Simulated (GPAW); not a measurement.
# Ba3PbO (Pm-3m) in GPAW: further runs

One crystal, Ba3PbO, is run at these levels: r2SCAN, TB-mBJ, LDA; tasks: equation of state, single point.

Everything below comes from runs of GPAW 26.7.0. Logs are shortened: lines on timing, memory, paths and dates and some standing lists are left out, and cuts for length are marked. The log counts tension as positive stress, the text compression.

## 1. The crystal as given

Symmetry: Pm-3m, No. 221, cubic system. Conventional cell: a = 5.459 Å, b = 5.459 Å, c = 5.459 Å, α = 90.00°, β = 90.00°, γ = 90.00°. Around Pb (site symmetry m-3m) lie 12 Ba at 3.86 Å. Ba (site symmetry 4/mmm) is surrounded by 2 O at 2.73 Å. O (site symmetry m-3m) is surrounded by 6 Ba at 2.73 Å.

## 2. Equation of state, r2SCAN

The input, run.py:

```python
from ase import Atoms
from ase.eos import EquationOfState
from ase.io import Trajectory
from ase.units import GPa
from gpaw import GPAW, PW

atoms = Atoms(['Pb', 'Ba', 'Ba', 'Ba', 'O'],
              cell=[[5.459, 0.0, 0.0],
                    [0.0, 5.459, 0.0],
                    [0.0, 0.0, 5.459]],
              scaled_positions=[[0.0, 0.0, 0.0],
                                [0.5, 0.5, 0.0],
                                [0.5, 0.0, 0.5],
                                [0.0, 0.5, 0.5],
                                [0.5, 0.5, 0.5]],
              pbc=True)

traj = Trajectory('eos.traj', 'w')
volumes, energies = [], []
for x in [0.94, 0.96, 0.98, 1.0, 1.02, 1.04, 1.06]:
    a = atoms.copy()
    a.set_cell(atoms.cell * x**(1 / 3), scale_atoms=True)
    calc = GPAW(mode=PW(800),
                xc='MGGA_X_R2SCAN+MGGA_C_R2SCAN',
                kpts={'size': (4, 4, 4), 'gamma': True},
                occupations={'name': 'fermi-dirac', 'width': 0.05},
                nbands=41,
                convergence={'density': 1e-05, 'energy': 1e-05},
                maxiter=150,
                txt=f'eos-{x:.2f}.txt')
    a.calc = calc
    energies.append(a.get_potential_energy(force_consistent=True))
    volumes.append(a.get_volume())
    p = -a.get_stress()[:3].mean() / GPa
    calc.write(f'eos-{x:.2f}.gpw')
    traj.write(a)
    print(f'{x:.2f} {volumes[-1]:10.4f} A^3 {energies[-1]:14.6f} eV {p:9.3f} GPa', flush=True)

v0, e0, B = EquationOfState(volumes, energies, eos='birchmurnaghan').fit()
print(f'V0 = {v0:.4f} A^3, E0 = {e0:.6f} eV, B0 = {B / GPa:.2f} GPa')
```

Potentials or basis: GPAW PAW data sets (gpaw-data 1.2.1), pw.

Command:

```sh
> OMP_NUM_THREADS=1 python run.py
```

Output:

```text
__  _  _
 | _ |_)|_||  |
 |__||  | ||/\| - 26.7.0

Input parameters:
  mode=PW(ecut=800.0),
  convergence={'density': 1e-05, 'energy': 1e-05},
  kpts=MonkhorstPack(size=(4, 4, 4), gamma=True),
  maxiter=150,
  nbands=41,
  occupations=Occupations(name='fermi-dirac', width=0.05),
  xc=XC(name='MGGA_X_R2SCAN+MGGA_C_R2SCAN')

Diagonalizing LCAO Hamiltonian
Converting LCAO to pw mode
    .------------.
   /|            |
  / |            |
 *  |            |
 |  |            |
 |Ba|    O       |
 |  |            |
 |  .--Ba--------.
 | /            /
 |/      Ba    /
 Pb-----------*

Atoms  # Å, Bohr magnetons
|   | symbol |        x |        y |        z |    initial magnetic moments |
|---|--------|----------|----------|----------|-----------------------------|
| 0 |     Pb | 0.000000 | 0.000000 | 0.000000 | ( 0.0000,  0.0000,  0.0000) |
| 1 |     Ba | 2.673780 | 2.673780 | 0.000000 | ( 0.0000,  0.0000,  0.0000) |
| 2 |     Ba | 2.673780 | 0.000000 | 2.673780 | ( 0.0000,  0.0000,  0.0000) |
| 3 |     Ba | 0.000000 | 2.673780 | 2.673780 | ( 0.0000,  0.0000,  0.0000) |
| 4 |      O | 2.673780 | 2.673780 | 2.673780 | ( 0.0000,  0.0000,  0.0000) |

Unit cell  # Å
| periodic |        x |        y |        z |  lengths |    angles |
|----------|----------|----------|----------|----------|-----------|
|      yes | 5.347561 | 0.000000 | 0.000000 | 5.347561 | 90.000000 |
|      yes | 0.000000 | 5.347561 | 0.000000 | 5.347561 | 90.000000 |
|      yes | 0.000000 | 0.000000 | 5.347561 | 5.347561 | 90.000000 |

Number of symmetries: 48
Symmetry operations  # r_c * U_cc + t_c -> r_c
|    | kind |            matrix            |
|----|------|------------------------------|
|  0 |  E   |  1, 0, 0,  0, 1, 0,  0, 0, 1 |
|  1 |  σ   |  1, 0, 0,  0, 1, 0,  0, 0,-1 |
|  2 |  σ   |  1, 0, 0,  0, 0, 1,  0, 1, 0 |
|  3 |  C4  |  1, 0, 0,  0, 0, 1,  0,-1, 0 |
|  4 |  C4  |  1, 0, 0,  0, 0,-1,  0, 1, 0 |
|  5 |  σ   |  1, 0, 0,  0, 0,-1,  0,-1, 0 |
|  6 |  σ   |  1, 0, 0,  0,-1, 0,  0, 0, 1 |
|  7 |  C2  |  1, 0, 0,  0,-1, 0,  0, 0,-1 |
|  8 |  σ   |  0, 1, 0,  1, 0, 0,  0, 0, 1 |
|  9 |  C2  |  0, 1, 0,  1, 0, 0,  0, 0,-1 |
| 10 |  C3  |  0, 1, 0,  0, 0, 1,  1, 0, 0 |
| 11 |  S6  |  0, 1, 0,  0, 0, 1, -1, 0, 0 |
| 12 |  S6  |  0, 1, 0,  0, 0,-1,  1, 0, 0 |
| 13 |  C3  |  0, 1, 0,  0, 0,-1, -1, 0, 0 |
| 14 |  C4  |  0, 1, 0, -1, 0, 0,  0, 0, 1 |
| 15 |  S4  |  0, 1, 0, -1, 0, 0,  0, 0,-1 |
| 16 |  C3  |  0, 0, 1,  1, 0, 0,  0, 1, 0 |
| 17 |  S6  |  0, 0, 1,  1, 0, 0,  0,-1, 0 |
| 18 |  σ   |  0, 0, 1,  0, 1, 0,  1, 0, 0 |
| 19 |  C4  |  0, 0, 1,  0, 1, 0, -1, 0, 0 |
| 20 |  C2  |  0, 0, 1,  0,-1, 0,  1, 0, 0 |
| 21 |  S4  |  0, 0, 1,  0,-1, 0, -1, 0, 0 |
| 22 |  S6  |  0, 0, 1, -1, 0, 0,  0, 1, 0 |
| 23 |  C3  |  0, 0, 1, -1, 0, 0,  0,-1, 0 |
| 24 |  S6  |  0, 0,-1,  1, 0, 0,  0, 1, 0 |
| 25 |  C3  |  0, 0,-1,  1, 0, 0,  0,-1, 0 |
| 26 |  C4  |  0, 0,-1,  0, 1, 0,  1, 0, 0 |
| 27 |  σ   |  0, 0,-1,  0, 1, 0, -1, 0, 0 |
| 28 |  S4  |  0, 0,-1,  0,-1, 0,  1, 0, 0 |
| 29 |  C2  |  0, 0,-1,  0,-1, 0, -1, 0, 0 |
| 30 |  C3  |  0, 0,-1, -1, 0, 0,  0, 1, 0 |
| 31 |  S6  |  0, 0,-1, -1, 0, 0,  0,-1, 0 |
| 32 |  C4  |  0,-1, 0,  1, 0, 0,  0, 0, 1 |
| 33 |  S4  |  0,-1, 0,  1, 0, 0,  0, 0,-1 |
| 34 |  S6  |  0,-1, 0,  0, 0, 1,  1, 0, 0 |
| 35 |  C3  |  0,-1, 0,  0, 0, 1, -1, 0, 0 |
| 36 |  C3  |  0,-1, 0,  0, 0,-1,  1, 0, 0 |
| 37 |  S6  |  0,-1, 0,  0, 0,-1, -1, 0, 0 |
| 38 |  σ   |  0,-1, 0, -1, 0, 0,  0, 0, 1 |
| 39 |  C2  |  0,-1, 0, -1, 0, 0,  0, 0,-1 |
| 40 |  σ   | -1, 0, 0,  0, 1, 0,  0, 0, 1 |
| 41 |  C2  | -1, 0, 0,  0, 1, 0,  0, 0,-1 |
| 42 |  C2  | -1, 0, 0,  0, 0, 1,  0, 1, 0 |
| 43 |  S4  | -1, 0, 0,  0, 0, 1,  0,-1, 0 |
| 44 |  S4  | -1, 0, 0,  0, 0,-1,  0, 1, 0 |
| 45 |  C2  | -1, 0, 0,  0, 0,-1,  0,-1, 0 |
| 46 |  C2  | -1, 0, 0,  0,-1, 0,  0, 0, 1 |
| 47 |  i   | -1, 0, 0,  0,-1, 0,  0, 0,-1 |

BZ-sampling:
  Number of BZ points: 64
  Number of IBZ points: 10

  Monkhorst-Pack size: [4, 4, 4]
  Monkhorst-Pack shift: [0.125, 0.125, 0.125]

K-points  # in reciprocal-cell coordinates
|   |                                coordinates |     weight |
|---|--------------------------------------------|------------|
| 0 | (  0.00000000,   0.00000000,   0.00000000) | 0.01562500 |
| 1 | (  0.25000000,   0.00000000,   0.00000000) | 0.09375000 |
| 2 | (  0.25000000,   0.25000000,   0.00000000) | 0.18750000 |
| 3 | (  0.25000000,   0.25000000,   0.25000000) | 0.12500000 |
| 4 | (  0.50000000,   0.00000000,   0.00000000) | 0.04687500 |
| 5 | (  0.50000000,   0.25000000,   0.00000000) | 0.18750000 |
| 6 | (  0.50000000,   0.25000000,   0.25000000) | 0.18750000 |
| 7 | (  0.50000000,   0.50000000,   0.00000000) | 0.04687500 |
| 8 | (  0.50000000,   0.50000000,   0.25000000) | 0.09375000 |
| 9 | (  0.50000000,   0.50000000,   0.50000000) | 0.01562500 |

Plane wave coefficients: 7884
Cutoff: 800.0 eV

Spin-components: 1 (collinear spins)
Bands:           41
Projectors:      29
Spin-degeneracy: 2
Datatype:        complex128

Parallelization:
  kpt:    1
  domain: 1
  band:   1

Density:
  Valence electrons: 50.0
  Components: 1
  Grid points: [35 35 35]
  Charge: 0.0  # |e|

Potential:
  Grid points: [35 35 35]

species:
  Pb:
    name:    Lead
    Z:       82.0
    valence: 14
    core:    68
    charge:  0.0  # [|e|]
    compensation charges:
      type: gauss
      rc: 0.38  # [Å]
      lmax: 2
    cutoffs:
      filter: 2.36  # [Å]
      core: 2.43  # [Å]
    projectors
    | kind |    occ | energy [eV] | rcut [Å] |
    |------|--------|-------------|----------|
    |   6s |  2.000 |     -11.969 |    1.259 |
    |   6p |  2.000 |      -3.506 |    1.275 |
    |   5d | 10.000 |     -21.211 |    1.217 |
    |    s |        |      15.243 |    1.259 |
    |    p |        |      23.705 |    1.275 |
    |    d |        |       6.001 |    1.217 |

    Using partial waves for Pb as LCAO basis

  Ba:
    name:    Barium
    Z:       56.0
    valence: 10
    core:    46
    charge:  0.0  # [|e|]
    compensation charges:
      type: gauss
      rc: 0.37  # [Å]
      lmax: 2
    cutoffs:
      filter: 2.06  # [Å]
      core: 2.33  # [Å]
    projectors
    | kind |    occ | energy [eV] | rcut [Å] |
    |------|--------|-------------|----------|
    |   5s |  2.000 |     -33.644 |    1.164 |
    |   6s |  2.000 |      -3.229 |    1.164 |
    |   5p |  6.000 |     -18.744 |    1.164 |
    |    p |        |       0.000 |    1.164 |
    |    d |        |       0.000 |    1.164 |
    |    d |        |      27.211 |    1.164 |

    Using partial waves for Ba as LCAO basis

  O:
    name:    Oxygen
    Z:       8.0
    valence: 6
    core:    2
    charge:  0.0  # [|e|]
    compensation charges:
      type: gauss
      rc: 0.21  # [Å]
      lmax: 2
    cutoffs:
      filter: 1.17  # [Å]
      core: 0.83  # [Å]
    projectors
    | kind |    occ | energy [eV] | rcut [Å] |
    |------|--------|-------------|----------|
    |   2s |  2.000 |     -23.961 |    0.688 |
    |   2p |  4.000 |      -9.029 |    0.598 |
    |    s |        |       3.251 |    0.688 |
    |    p |        |      18.182 |    0.598 |
    |    d |        |       0.000 |    0.619 |

    Using partial waves for O as LCAO basis

Reference energy: -1233148.843198  # eV

eigensolver:
  PPCG
  Converge bands: occupied
  niter=2

density mixing:
  MSR1-Mixer
  Pratt-step length: 0.05
  Maximum mixing coefficient: 0.75
  Old densities: 10
  SVD Regularization: 0.005
  Good broyden scale: 1.0
  Trust region scale: 1.0
  Backstep threshold: 4.0
  History deletion threshold: 6.0
  Fourier metric: weight=20.0, sigma=0.015

occupation numbers:
  Fermi-Dirac:
    width: 0.0500  # eV

poisson solver:
  ecut: 6400.0  # eV

xc functional:
  name: MGGA_X_R2SCAN+MGGA_C_R2SCAN with 2 nearest neighbor stencil

convergence criteria:
- Maximum integral of absolute [dens]ity change: 1e-05 electrons / valence electron
- Maximum [total energy] change in last 3 cyles: 1e-05 eV / valence electron
- Maximum integral of absolute [eigenst]ate change: 4e-08 eV^2 / valence electron
maximum number of iterations: 150

SCF iterations
|iter     | |      energy | eigst |  dens |
|---------|-|-------------|-------|-------|
|iter:   1| | -102.969178 | +0.71 |       |
|iter:   2| |  -87.661929 | -0.75 | -1.06 |
|iter:   3| |  -86.460601 | -0.64 | -1.11 |
|iter:   4| |  -85.952142 | -1.33 | -1.39 |
|iter:   5| |  -85.927820 | -2.56 | -1.77 |
|iter:   6| |  -85.933400 | -3.65 | -2.16 |
|iter:   7| |  -85.934977 | -4.41 | -2.57 |
|iter:   8| |  -85.935167 | -4.95 | -3.12 |
|iter:   9| |  -85.935173c| -6.23 | -3.86 |
|iter:  10| |  -85.935174c| -6.95 | -4.33 |
|iter:  11| |  -85.935174c| -7.92c| -5.03c|

Converged in 11 steps
Energy contributions relative to reference atoms: (reference = -1233148.843198)

Energy contributions:
  Kinetic:           1.592703
  Coulomb:          10.501632
  Zero:             -1.643269
  External:          0.000000
  Xc:              -96.384297
  Entropy:          -0.003886
  Spinorbit:         0.000000
  ----------------------------
  Free energy:     -85.937117
  Extrapolated:    -85.935174

dipole moment: (-54.691048, -54.691048, -54.691048)  # |e|*Ang

Fermi level: 8.768
Eigenvalues  # (at kpt = [0.000, 0.000, 0.000])
| band index |      eig [eV] | occ [0-2] |
|------------|---------------|-----------|
|          0 |       -20.832 |     2.000 |
|        ... |               |           |
|         16 |        -5.027 |     2.000 |
|         17 |        -5.027 |     2.000 |
|         18 |         0.355 |     2.000 |
|         19 |         5.652 |     2.000 |
|         20 |         5.652 |     2.000 |
|         21 |         5.652 |     2.000 |
[... 8 lines left out ...]
|         30 |        10.650 |     0.000 |
|         31 |        12.500 |     0.000 |
|        ... |               |           |
|         40 |        17.467 |     0.000 |

No gap
No difference between direct/indirect transitions

Stress tensor  # eV/Ang^3
|         x |         y |         z |
|-----------|-----------|-----------|
| -0.026485 |  0.000000 |  0.000000 |
|  0.000000 | -0.026485 |  0.000000 |
|  0.000000 |  0.000000 | -0.026485 |

# Writing to eos-0.94.gpw (mode='')
```

Wall time 20 min (1 thread of Arm Neoverse V2, shared host); peak memory 1.8 GiB.

What came out:

| Property | Result |
| --- | --- |
| Equilibrium volume | 33.46 Å³/atom (rough: see the caveat) |
| Bulk modulus | 39 GPa (rough) |

Energy against volume, from the lowest point:
```tsv
volume (Å³/atom)	energy (meV/atom)
30.584	34.74
31.235	19.95
31.886	9.45
32.536	2.94
33.187	0.00
33.838	0.20
34.489	3.33
```

Caveat: the PAW data sets were made with another functional, which shifts forces and pressure a little. Spin-orbit coupling is left out, which matters for the levels of Ba, Pb.

## 3. Single point, TB-mBJ

The input, run.py:

```python
from ase import Atoms
from ase.dft.bandgap import bandgap
from ase.io import write
from gpaw import GPAW, PW

atoms = Atoms(['Pb', 'Ba', 'Ba', 'Ba', 'O'],
              cell=[[5.459, 0.0, 0.0],
                    [0.0, 5.459, 0.0],
                    [0.0, 0.0, 5.459]],
              scaled_positions=[[0.0, 0.0, 0.0],
                                [0.5, 0.5, 0.0],
                                [0.5, 0.0, 0.5],
                                [0.0, 0.5, 0.5],
                                [0.5, 0.5, 0.5]],
              pbc=True)

calc = GPAW(mode=PW(800),
            xc='TB09',
            kpts={'size': (4, 4, 4), 'gamma': True},
            occupations={'name': 'fermi-dirac', 'width': 0.05},
            nbands=41,
            convergence={'density': 1e-05, 'energy': 1e-05},
            eigensolver='cg',
            maxiter=150,
            txt='gpaw.txt')
atoms.calc = calc
energy = atoms.get_potential_energy()
calc.write('gs.gpw')
write('result.traj', atoms)
print('Fermi level:', round(calc.get_fermi_level(), 4), 'eV')
print(f'Gap: {bandgap(calc)[0]:.4f} eV, direct: {bandgap(calc, direct=True)[0]:.4f} eV')
```

Potentials or basis: GPAW PAW data sets for LDA (gpaw-data 1.2.1), pw.

Command:

```sh
> OMP_NUM_THREADS=1 python run.py
```

It took 3.9 min on 1 thread of Arm Neoverse V2, shared host; peak memory 0.56 GiB.

The run converged. Its results:

```
Band gap on the k mesh : none (metal or under the smearing width)
```

Levels at points of the mesh, in eV from the Fermi level:
| k point | band 23 | band 24 | band 25 | band 26 | band 27 | band 28 |
| --- | --- | --- | --- | --- | --- | --- |
| (0.00, 0.00, 0.00) | -0.29 | -0.29 | 0.07 | 0.07 | 0.07 | 0.12 |
| (0.50, 0.00, 0.00) | -2.40 | -0.99 | -0.99 | 0.51 | 1.06 | 1.91 |
| (0.50, 0.50, 0.00) | -1.58 | -1.58 | -1.54 | 1.58 | 1.58 | 2.17 |
| (0.50, 0.50, 0.50) | -0.53 | -0.53 | -0.53 | 0.88 | 0.88 | 0.88 |

Caveat: a model potential gives levels but no total energy; the PAW data sets were made with another functional, which shifts forces and pressure a little. Spin-orbit coupling is left out, which matters for the levels of Ba, Pb.

## 4. Equation of state, LDA

The input, run.py:

```python
from ase import Atoms
from ase.eos import EquationOfState
from ase.io import Trajectory
from ase.units import GPa
from gpaw import GPAW, PW

atoms = Atoms(['Pb', 'Ba', 'Ba', 'Ba', 'O'],
              cell=[[5.459, 0.0, 0.0],
                    [0.0, 5.459, 0.0],
                    [0.0, 0.0, 5.459]],
              scaled_positions=[[0.0, 0.0, 0.0],
                                [0.5, 0.5, 0.0],
                                [0.5, 0.0, 0.5],
                                [0.0, 0.5, 0.5],
                                [0.5, 0.5, 0.5]],
              pbc=True)

traj = Trajectory('eos.traj', 'w')
volumes, energies = [], []
for x in [0.94, 0.96, 0.98, 1.0, 1.02, 1.04, 1.06]:
    a = atoms.copy()
    a.set_cell(atoms.cell * x**(1 / 3), scale_atoms=True)
    calc = GPAW(mode=PW(800),
                xc='LDA',
                kpts={'size': (4, 4, 4), 'gamma': True},
                occupations={'name': 'fermi-dirac', 'width': 0.05},
                nbands=41,
                convergence={'density': 1e-05, 'energy': 1e-05},
                maxiter=150,
                txt=f'eos-{x:.2f}.txt')
    a.calc = calc
    energies.append(a.get_potential_energy(force_consistent=True))
    volumes.append(a.get_volume())
    p = -a.get_stress()[:3].mean() / GPa
    calc.write(f'eos-{x:.2f}.gpw')
    traj.write(a)
    print(f'{x:.2f} {volumes[-1]:10.4f} A^3 {energies[-1]:14.6f} eV {p:9.3f} GPa', flush=True)

v0, e0, B = EquationOfState(volumes, energies, eos='birchmurnaghan').fit()
print(f'V0 = {v0:.4f} A^3, E0 = {e0:.6f} eV, B0 = {B / GPa:.2f} GPa')
```

Potentials or basis: the program's PAW data sets (release 1.2.1) made for this functional, pw.

Command:

```sh
> OMP_NUM_THREADS=1 python run.py
```

Output:

```text
__  _  _
 | _ |_)|_||  |
 |__||  | ||/\| - 26.7.0

Input parameters:
  mode=PW(ecut=800.0),
  convergence={'density': 1e-05, 'energy': 1e-05},
  kpts=MonkhorstPack(size=(4, 4, 4), gamma=True),
  maxiter=150,
  nbands=41,
  occupations=Occupations(name='fermi-dirac', width=0.05),
  xc=XC(name='LDA')

Diagonalizing LCAO Hamiltonian
Converting LCAO to pw mode
    .------------.
   /|            |
  / |            |
 *  |            |
 |  |            |
 |Ba|    O       |
 |  |            |
 |  .--Ba--------.
 | /            /
 |/      Ba    /
 Pb-----------*

Atoms  # Å, Bohr magnetons
|   | symbol |        x |        y |        z |    initial magnetic moments |
|---|--------|----------|----------|----------|-----------------------------|
| 0 |     Pb | 0.000000 | 0.000000 | 0.000000 | ( 0.0000,  0.0000,  0.0000) |
[... 225 lines left out ...]
|iter:   4| |  -24.506043 | -2.57 | -1.48 |
|iter:   5| |  -24.482164 | -3.16 | -1.79 |
|iter:   6| |  -24.481543 | -3.96 | -2.22 |
|iter:   7| |  -24.481557 | -4.96 | -2.76 |
|iter:   8| |  -24.481576c| -5.70 | -3.52 |
|iter:   9| |  -24.481564c| -6.86 | -4.17 |
|iter:  10| |  -24.481567c| -8.09c| -4.73 |
|iter:  11| |  -24.481567c| -8.27c| -5.35c|

Converged in 11 steps
Energy contributions relative to reference atoms: (reference = -1232322.162357)

Energy contributions:
  Kinetic:          25.271088
  Coulomb:         -15.554484
  Zero:              0.128183
  External:          0.000000
  Xc:              -34.322211
  Entropy:          -0.008286
  Spinorbit:         0.000000
  ----------------------------
  Free energy:     -24.485710
  Extrapolated:    -24.481567

dipole moment: (-54.909667, -54.909667, -54.909667)  # |e|*Ang

Fermi level: 8.234
Eigenvalues  # (at kpt = [0.000, 0.000, 0.000])
| band index |      eig [eV] | occ [0-2] |
|------------|---------------|-----------|
|          0 |       -20.126 |     2.000 |
|        ... |               |           |
|         19 |         5.568 |     2.000 |
|         20 |         5.568 |     2.000 |
|         21 |         5.568 |     2.000 |
|         22 |         7.994 |     1.983 |
|         23 |         7.994 |     1.983 |
|         24 |         8.221 |     1.132 |
[... 8 lines left out ...]
|         33 |        11.939 |     0.000 |
|         34 |        11.939 |     0.000 |
|        ... |               |           |
|         40 |        16.513 |     0.000 |

No gap
No difference between direct/indirect transitions

Stress tensor  # eV/Ang^3
|         x |         y |         z |
|-----------|-----------|-----------|
| -0.003254 |  0.000000 |  0.000000 |
|  0.000000 | -0.003254 |  0.000000 |
|  0.000000 |  0.000000 | -0.003254 |

# Writing to eos-0.94.gpw (mode='')
```

It took 6.2 min on 1 thread of Arm Neoverse V2, shared host; peak memory 0.61 GiB.

What came out:

* Equilibrium volume: 30.97 Å³/atom
* Bulk modulus: 43 GPa
* Pressure derivative of the bulk modulus: 4.2

Energy against volume, from the lowest point:
```
volume (Å³/atom)  energy (meV/atom)
          30.584               0.33
          31.235               0.00
          31.886               3.19
          32.536               9.58
          33.187              18.83
          33.838              30.65
          34.489              44.75
```

Spin-orbit coupling is left out, which matters for the levels of Ba, Pb. LDA usually gives volumes a few per cent too small.

## 5. For comparison

An earlier run on the cell as given: functional PBEsol; potentials or basis PAW data sets generated in the run's folder for this functional; cutoff 800 eV; basis pw; k mesh 5 × 5 × 5; occupations fermi-dirac, width 0.05 eV; no spin polarisation.

- Pressure: -0.5 GPa
- Band gap on the k mesh: none (metal or under the smearing width)

## 6. Overview

```tsv
task	level	potentials or basis	k mesh	gap on the mesh (eV)
equation of state	r2SCAN	GPAW PAW data sets (gpaw-data 1.2.1), pw	4 × 4 × 4	-
single point	TB-mBJ	GPAW PAW data sets for LDA (gpaw-data 1.2.1), pw	4 × 4 × 4	none
equation of state	LDA	the program's PAW data sets (release 1.2.1) made for this functional, pw	4 × 4 × 4	-
single point	PBEsol	PAW data sets generated in the run's folder for this functional, pw	5 × 5 × 5	none
```

Alike in all rows: no spin polarisation; cell as given; cutoff (eV) 800; smearing fermi-dirac 0.05 eV.

Caveats: the PAW data sets were made with another functional, which shifts forces and pressure a little (some runs); a model potential gives levels but no total energy (some runs).

Total energies depend on the potentials used, so only differences within one code and one set of settings carry meaning.
